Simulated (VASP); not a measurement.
# Sc3OsC4 (Immm) in VASP: single point with PBE

Aim: the single point of Sc3OsC4 with PBE.

All numbers are computed with VASP 6.6.1; they aren't measurements. Logs are shortened: lines on timing, memory, paths and dates and some standing lists are left out, and cuts for length are marked.

### 1 The crystal as given

Symmetry: Immm, No. 71, orthorhombic system. The conventional cell has a = 3.307 Å, b = 4.453 Å, c = 12.284 Å, α = 90.00°, β = 90.00°, γ = 90.00°. Sc (site symmetry mmm) has 8 C at 2.40 Å as nearest neighbours. Sc (site symmetry mm2) is surrounded by 6 C at 2.33 to 2.37 Å. Os (site symmetry mmm) has 4 C at 2.18 Å as nearest neighbours. C (site symmetry m) has 1 C at 1.44 Å as nearest neighbours.

### 2 Single point, PBE

INCAR reads:

```
SYSTEM = Sc3OsC4
ALGO = Fast
EDIFF = 1E-6
ENCUT = 520
GGA = PE
ISIF = 2
ISMEAR = -1
LASPH = .True.
LCHARG = .False.
LREAL = Auto
LWAVE = .False.
NBANDS = 71
NELM = 100
PREC = Accurate
SIGMA = 0.1
```

KPOINTS reads:

```
k-points
0
Gamma
  3 10 7
  0 0 0
```

POSCAR reads:

```
Sc3OsC4
1.0
    0.0000000000      0.0000000000     12.2838224900
    3.3073970900      0.0000000000      0.0000000000
    0.0000000000      4.4528732300      0.0000000000
Sc Os C
6 2 8
Direct
    0.0000000000      0.0000000000      0.5000000000
    0.5000000000      0.5000000000      0.0000000000
    0.1909600000      0.0000000000      0.0000000000
    0.6909600000      0.5000000000      0.5000000000
    0.3090400000      0.5000000000      0.5000000000
    0.8090400000      0.0000000000      0.0000000000
    0.0000000000      0.5000000000      0.0000000000
    0.5000000000      0.0000000000      0.5000000000
    0.3713900000      0.0000000000      0.1614000000
    0.8713900000      0.5000000000      0.6614000000
    0.3713900000      0.0000000000      0.8386000000
    0.8713900000      0.5000000000      0.3386000000
    0.1286100000      0.5000000000      0.3386000000
    0.6286100000      0.0000000000      0.8386000000
    0.1286100000      0.5000000000      0.6614000000
    0.6286100000      0.0000000000      0.1614000000
```

Potentials or basis: VASP PAW PBE potentials, release 64 (Sc_sv, Os, C).

Command:

```bash
$ cat potpaw_PBE.64/Sc_sv/POTCAR potpaw_PBE.64/Os/POTCAR potpaw_PBE.64/C/POTCAR > POTCAR
$ mpirun -np 1 vasp_std > vasp.out
```

OUTCAR:

```text
SYSTEM = Sc3OsC4
   EDIFF = 1E-6
   ENCUT = 520
   GGA = PE
   ISIF = 2
   ISMEAR = -1
   LASPH = .True.
   LREAL = Auto
   NELM = 100
   PREC = Accurate

 ion  position               nearest neighbor table
   1  0.000  0.000  0.500-  10 2.40  12 2.40  13 2.40  15 2.40  10 2.40  12 2.40  13 2.40  15 2.40
                             7 2.77   7 2.77   7 2.77   7 2.77   6 3.23   6 3.23   3 3.23   3 3.23
   2  0.500  0.500  0.000-   9 2.40  11 2.40  14 2.40  16 2.40   9 2.40  11 2.40  14 2.40  16 2.40
                             8 2.77   8 2.77   8 2.77   8 2.77   5 3.23   5 3.23   4 3.23   4 3.23
   3  0.191  0.000  0.000-   9 2.33  11 2.33  13 2.37  15 2.37  13 2.37  15 2.37   7 2.87   7 2.87
                             5 3.13   5 3.13   5 3.13   5 3.13   1 3.23   1 3.23
   4  0.691  0.500  0.500-  10 2.33  12 2.33  14 2.37  16 2.37  14 2.37  16 2.37   8 2.87   8 2.87
                             6 3.13   6 3.13   6 3.13   6 3.13   2 3.23   2 3.23
   5  0.309  0.500  0.500-  13 2.33  15 2.33   9 2.37  11 2.37   9 2.37  11 2.37   8 2.87   8 2.87
                             3 3.13   3 3.13   3 3.13   3 3.13   2 3.23   2 3.23
   6  0.809  0.000  0.000-  14 2.33  16 2.33  10 2.37  12 2.37  10 2.37  12 2.37   7 2.87   7 2.87
                             4 3.13   4 3.13   4 3.13   4 3.13   1 3.23   1 3.23
   7  0.000  0.500  0.000-  10 2.18  12 2.18  13 2.18  15 2.18   1 2.77   1 2.77   1 2.77   1 2.77
                             6 2.87   3 2.87   6 2.87   3 2.87
   8  0.500  0.000  0.500-   9 2.18  11 2.18  14 2.18  16 2.18   2 2.77   2 2.77   2 2.77   2 2.77
                             5 2.87   4 2.87   5 2.87   4 2.87
   9  0.371  0.000  0.161-  11 1.44   8 2.18   3 2.33   5 2.37   5 2.37   2 2.40   2 2.40
  10  0.871  0.500  0.661-  12 1.44   7 2.18   4 2.33   6 2.37   6 2.37   1 2.40   1 2.40
  11  0.371  0.000  0.839-   9 1.44   8 2.18   3 2.33   5 2.37   5 2.37   2 2.40   2 2.40
  12  0.871  0.500  0.339-  10 1.44   7 2.18   4 2.33   6 2.37   6 2.37   1 2.40   1 2.40
  13  0.129  0.500  0.339-  15 1.44   7 2.18   5 2.33   3 2.37   3 2.37   1 2.40   1 2.40
  14  0.629  0.000  0.839-  16 1.44   8 2.18   6 2.33   4 2.37   4 2.37   2 2.40   2 2.40
  15  0.129  0.500  0.661-  13 1.44   7 2.18   5 2.33   3 2.37   3 2.37   1 2.40   1 2.40
  16  0.629  0.000  0.161-  14 1.44   8 2.18   6 2.33   4 2.37   4 2.37   2 2.40   2 2.40

  LATTYP: Found a simple orthorhombic cell.
 ALAT       =     3.3073970900
 B/A-ratio  =     1.3463376513
 C/A-ratio  =     3.7140452615

  Lattice vectors:

 A1 = (   3.3073970900,   0.0000000000,   0.0000000000)
 A2 = (   0.0000000000,   4.4528732300,   0.0000000000)
 A3 = (   0.0000000000,   0.0000000000,  12.2838224900)

Analysis of symmetry for initial positions (statically):
=====================================================================
 Subroutine PRICEL returns following result:

  LATTYP: Found a body centered orthorhombic cell.
 ALAT       =     3.3073970900
 B/A-ratio  =     1.3463376513
 C/A-ratio  =     3.7140452615

  Lattice vectors:

 A1 = (   1.6536985450,   2.2264366150,  -6.1419112450)
 A2 = (  -1.6536985450,  -2.2264366150,  -6.1419112450)
 A3 = (  -1.6536985450,   2.2264366150,   6.1419112450)

   2 primitive cells build up your supercell.

 Routine SETGRP: Setting up the symmetry group for a
 simple orthorhombic supercell.

 Subroutine GETGRP returns: Found  8 space group operations
 (whereof  8 operations were pure point group operations)
 out of a pool of  8 trial point group operations.

The static configuration has the point symmetry D_2h.

Analysis of symmetry for dynamics (positions and initial velocities):
=====================================================================
 Subroutine PRICEL returns following result:

  LATTYP: Found a body centered orthorhombic cell.
 ALAT       =     3.3073970900
 B/A-ratio  =     1.3463376513
 C/A-ratio  =     3.7140452615

  Lattice vectors:

 A1 = (   1.6536985450,   2.2264366150,  -6.1419112450)
 A2 = (  -1.6536985450,  -2.2264366150,  -6.1419112450)
 A3 = (  -1.6536985450,   2.2264366150,   6.1419112450)

   2 primitive cells build up your supercell.

 Routine SETGRP: Setting up the symmetry group for a
 simple orthorhombic supercell.

 Subroutine GETGRP returns: Found  8 space group operations
 (whereof  8 operations were pure point group operations)
 out of a pool of  8 trial point group operations.

The dynamic configuration has the point symmetry D_2h.

 Subroutine INISYM returns: Found  8 space group operations
 (whereof  8 operations are pure point group operations),
 and found     2 'primitive' translations

----------------------------------------------------------------------------------------

                                     Primitive cell

  volume of cell :      90.4545

  direct lattice vectors                    reciprocal lattice vectors
     1.653698545  2.226436615 -6.141911245     0.000000000  0.224574100 -0.081407884
    -1.653698545 -2.226436615 -6.141911245    -0.302352567  0.000000000 -0.081407884
    -1.653698545  2.226436615  6.141911245    -0.302352567  0.224574100  0.000000000

  length of vectors
     6.739051315  6.739051315  6.739051315     0.238873963  0.313120294  0.376630590

  position of ions in fractional coordinates (direct lattice)
     0.500000000  0.000000000  0.500000000
     0.809040000  0.809040000  0.000000000
     0.190960000  0.190960000  0.000000000
     0.000000000  0.500000000  0.500000000
     0.790010000  0.628610000  0.161400000
     0.467210000  0.628610000  0.838600000
     0.209990000  0.371390000  0.838600000
     0.532790000  0.371390000  0.161400000

  ion indices of the primitive-cell ions
   primitive index   ion index
                 1           1
                 2           3
                 3           6
                 4           8
                 5           9
                 6          11
                 7          14
                 8          16

----------------------------------------------------------------------------------------

 KPOINTS: k-points

Automatic generation of k-mesh.
 Grid dimensions read from file:
 generate k-points for:    3   10    7

 Generating k-lattice:

  Cartesian coordinates                     Fractional coordinates (reciprocal lattice)
     0.000000000  0.000000000  0.027135961     0.333333333  0.000000000  0.000000000
     0.030235257  0.000000000  0.000000000     0.000000000  0.100000000  0.000000000
     0.000000000  0.032082014  0.000000000     0.000000000  0.000000000  0.142857143

  Length of vectors
     0.027135961  0.030235257  0.032082014

  Shift w.r.t. Gamma in fractional coordinates (k-lattice)
     0.000000000  0.000000000  0.000000000

 Subroutine IBZKPT returns following result:
 ===========================================

 Found     48 irreducible k-points:

 Following reciprocal coordinates:
            Coordinates               Weight
  0.000000  0.000000  0.000000      1.000000
  0.333333  0.000000  0.000000      2.000000
  0.000000  0.100000  0.000000      2.000000
  0.333333  0.100000  0.000000      4.000000
  0.000000  0.200000  0.000000      2.000000
  0.333333  0.200000  0.000000      4.000000
[... 16 lines left out ...]
  0.000000  0.500000  0.142857      2.000000
  0.333333  0.500000  0.142857      4.000000
 [... further k-points ...]
   k-points           NKPTS =     48   k-points in BZ     NKDIM =     48   number of bands    NBANDS=     71
   number of dos      NEDOS =    301   number of ions     NIONS =     16
   total plane-waves  NPLWV =  96768
   dimension x,y,z NGX =    96 NGY =   28 NGZ =   36
   dimension x,y,z NGXF=   192 NGYF=   56 NGZF=   72
   ions per type =               6   2   8
   NGX,Y,Z   is equivalent  to a cutoff of  12.99, 14.07, 13.44 a.u.
   NGXF,Y,Z  is equivalent  to a cutoff of  25.98, 28.15, 26.88 a.u.
 SYSTEM =  Sc3OsC4
   PREC   = accura    normal or accurate (medium, high low for compatibility)
   ISTART =      0    job   : 0-new  1-cont  2-samecut
   ICHARG =      2    charge: 1-file 2-atom 10-const
   ISPIN  =      1    spin polarized calculation?
   LNONCOLLINEAR =      F non collinear calculations
   LSORBIT =      F    spin-orbit coupling
   LASPH  =      T    aspherical Exc in radial PAW
   ENCUT  =  520.0 eV  38.22 Ry    6.18 a.u.  22.84  6.15  8.28*2*pi/ulx,y,z
   NELM   =    100;   NELMIN=  2; NELMDL= -5     # of ELM steps
   EDIFF  = 0.1E-05   stopping-criterion for ELM
   LREAL  =      T    real-space projection
   EDIFFG = 0.1E-04   stopping-criterion for IOM
   NSW    =      0    number of steps for IOM
   IBRION =     -1    ionic relax: 0-MD 1-quasi-New 2-CG
   NFREE  =      0    steps in history (QN), initial steepest desc. (CG)
   ISIF   =      2    stress and relaxation
   ISYM   =      2    0-nonsym 1-usesym 2-fastsym
   POTIM  = 0.5000    time-step for ionic-motion
   TEBEG  =    0.0;   TEEND  =   0.0 temperature during run
   PSTRESS=    0.0 pullay stress
   NELECT =     114.0000    total number of electrons
   NUPDOWN=      -1.0000    fix difference up-down
   EMIN   =  10.00;   EMAX   =-10.00  energy-range for DOS
   EFERMI =   0.00;   METHOD = LEGACY
   ISMEAR =    -1;   SIGMA  =   0.10  broadening in eV -4-tet -1-fermi 0-gaus
   EFERMI_NEDOS =   21; number of points for ismear=-14 and -15
   IALGO  =     68    algorithm
   IMIX   =      4    mixing-type and parameters
     AMIX     =   0.40;   BMIX     =  1.00
     AMIX_MAG =   1.60;   BMIX_MAG =  1.00
  volume/ion in A,a.u.               =      11.31        76.30
  Fermi-wavevector in a.u.,A,eV,Ry     =   1.403534  2.652295 26.802235  1.969909
  Thomas-Fermi vector in A             =   2.526187
   LORBIT       =      0    0 simple, 1 ext, 2 COOP (PROOUT), +10 PAW based schemes
   GGA     = PE    functional components
   LHFCALC =     F    Hartree Fock is set to
   AEXX    =    0.0000 exact exchange contribution
   IVDW    =     0    specifies the selected vdW correction
   LEPSILON=     F    determine dielectric tensor
   LRPA    =     F    only Hartree local field effects (RPA)
 non-spin polarized calculation
 RMM-DIIS sequential band-by-band and
  energy-cutoff  :      520.00
  volume of cell :      180.91
 maximum number of plane-waves:      4898
 NGX is ok and might be reduce to    96
   NGX = 45   NGY = 13   NGZ = 17

 number of electron     114.0000000 magnetization

 Free energy of the ion-electron system (eV)
  ---------------------------------------------------
  ext. energy  EPLUGINS =         0.00000000
  ---------------------------------------------------
  free energy    TOTEN  =      -140.71154159 eV

  energy without entropy =     -140.54216708  energy(sigma->0) =     -140.62685433

 E-fermi :   7.1469     XC(G=0): -12.2112

 val. band max:        7.1273846111   @ k =   0.0000   0.2000   0.0000
 cond. band min:       7.1488935750   @ k =   0.0000   0.2000   0.4286
 fundamental gap:      0.0215089639
 Fermi energy:         7.1469278314

 k-point     1 :       0.0000    0.0000    0.0000
  band No.  band energies     occupation
      1     -41.7331      2.00000
      2     -41.7253      2.00000
      3     -41.6969      2.00000
      4     -41.6867      2.00000
      5     -41.6236      2.00000
      6     -41.6212      2.00000
[... 61 lines left out ...]
     68       9.5462      0.00000
     69       9.7751      0.00000

 k-point     2 :       0.3333    0.0000    0.0000
  band No.  band energies     occupation
      1     -41.7314      2.00000
      2     -41.7276      2.00000
      3     -41.6940      2.00000
      4     -41.6890      2.00000
      5     -41.6230      2.00000
      6     -41.6218      2.00000
[... 1573 lines left out ...]
     68      10.8168      0.00000
     69      10.9937      0.00000

 k-point    24 :       0.3333    0.5000    0.1429
  band No.  band energies     occupation
      1     -41.7025      2.00000
      2     -41.7025      2.00000
      3     -41.6410      2.00000
      4     -41.6410      2.00000
      5     -41.6367      2.00000
      6     -41.6367      2.00000
[... 61 lines left out ...]
     68      10.8707      0.00000
     69      10.9656      0.00000

 [... further k-points ...]

 [bands above 69 left out]

------------------------ aborting loop because EDIFF is reached ----------------------------------------

  FORCE on cell =-STRESS in cart. coord.  units (eV):
  Direction    XX          YY          ZZ          XY          YZ          ZX
  --------------------------------------------------------------------------------------
  -------------------------------------------------------------------------------------
  Total        6.4307265      7.9376327      7.4136271     -0.0000000      0.0000000      0.0000000
  in kB       56.9521889     70.2977428     65.6570126     -0.0000000      0.0000000      0.0000000
  external PRESSURE =      64.3023148 kB  Pullay stress =       0.0000000 kB

 VOLUME and BASIS-vectors are now :
 -----------------------------------------------------------------------------
  energy-cutoff  :      520.00
  volume of cell :      180.91
      direct lattice vectors                 reciprocal lattice vectors
     0.000000000  0.000000000 12.283822490     0.000000000  0.000000000  0.081407884
     3.307397090  0.000000000  0.000000000     0.302352567  0.000000000  0.000000000
     0.000000000  4.452873230  0.000000000     0.000000000  0.224574100  0.000000000

 POSITION                                       TOTAL-FORCE (eV/Angst)
 -----------------------------------------------------------------------------------
      0.00000      2.22644      0.00000         0.000000      0.000000     -0.000000
      1.65370      0.00000      6.14191        -0.000000      0.000000     -0.000000
      0.00000      0.00000      2.34572         0.000000      0.000000      0.013292
      1.65370      2.22644      8.48763         0.000000      0.000000      0.013292
      1.65370      2.22644      3.79619         0.000000      0.000000     -0.013292
      0.00000      0.00000      9.93810         0.000000      0.000000     -0.013292
[... 8 lines left out ...]
      1.65370      2.94513      1.57982        -0.000000      0.035529     -0.020489
      0.00000      0.71869      7.72173         0.000000      0.035529     -0.020489
 -----------------------------------------------------------------------------------
    total drift:                               -0.000000      0.000000      0.000000

  FREE ENERGIE OF THE ION-ELECTRON SYSTEM (eV)
  ---------------------------------------------------
  free  energy   TOTEN  =      -140.7115415864 eV

  energy  without entropy=     -140.5421670821  energy(sigma->0) =     -140.62685433
```

Run time: 11 min. Hardware: 1 thread of Intel Xeon 6975P-C (Granite Rapids), shared host; peak memory 0.56 GiB.

Results:

```
Free energy            : -140.7115 eV
Pressure               : 6.4 GPa
Largest force          : 0.041 eV/Å
Band gap on the k mesh : none (metal or under the smearing width)
```

Forces in eV/Å, atoms in the order of the input:
```
Sc   0.000  0.000  0.000
Sc   0.000  0.000  0.000
Sc   0.000  0.000  0.013
Sc   0.000  0.000  0.013
Sc   0.000  0.000 -0.013
Sc   0.000  0.000 -0.013
Os   0.000  0.000  0.000
Os   0.000  0.000  0.000
C    0.000  0.036  0.020
C    0.000  0.036  0.020
C    0.000 -0.036  0.020
C    0.000 -0.036  0.020
C    0.000 -0.036 -0.020
C    0.000 -0.036 -0.020
C    0.000  0.036 -0.020
C    0.000  0.036 -0.020
```

Levels at points of the mesh, in eV from the Fermi level:
| k point | band 53 | band 54 | band 55 | band 56 | band 57 | band 58 | band 59 | band 60 |
| --- | --- | --- | --- | --- | --- | --- | --- | --- |
| (0.00, 0.00, 0.00) | -1.11 | -1.01 | -0.62 | -0.31 | 0.04 | 0.39 | 0.47 | 0.70 |
| (0.00, 0.50, 0.00) | -1.51 | -1.51 | -1.18 | -1.18 | -0.67 | -0.67 | 0.58 | 0.58 |

Spin-orbit coupling is left out, which matters for the levels of Os.
